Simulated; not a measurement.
# Trends among crystals of one structure type (P3m1)

All 4 crystals share space group P3m1 (No. 156) and the same kinds of sites, 4 atoms in the primitive cell. They are database entries and needn't be the stable phases. The set is a selection: crystals with unstable modes on a coarse mesh or in a metal were left out. Cells are relaxed by PAW under the functional.

Quantity: harmonic phonons by finite displacements (no LO-TO term; negative means unstable), on a 1×1×1 q mesh. Level: PBEsol, all-electron LAPW, scalar-relativistic.

| crystal | cell (conventional) | k mesh | smearing (eV) | highest mode (cm⁻¹) | lowest optical at Γ (cm⁻¹) |
| --- | --- | --- | --- | --- | --- |
| SrAlGeH | a = 4.230, c = 4.838 Å | 6×6×4 | none | 1205 | 121 |
| SrGaGeH | a = 4.199, c = 4.861 Å | 8×8×6 | none | 1133 | 119 |
| BaAlGeH | a = 4.329, c = 5.091 Å | 6×6×4 | none | 1241 | 108 |
| BaGaGeH | a = 4.307, c = 5.094 Å | 10×10×6 | none | ? | ? |

Question: What did the calculation give for BaGaGeH?

Answer: highest mode = 1155 cm⁻¹, lowest optical at Γ = 104 cm⁻¹.

Keep in mind: zone-boundary modes aren't tested; the gap is tiny at this level, and band order or a closed gap can change these values (BaGaGeH).

Cost: 4 of the runs behind this (PBEsol phonon) needed 3.7 to 38 min of wall time each, on one thread of various Arm Neoverse and Intel Xeon processors. Launch command: `dft run input.yaml --threads 1 --pin off --max-ram 3072MiB --backend cpu --events-out ev --progress --plain --runs-dir out`. The hosts were shared, and the program was a development build.
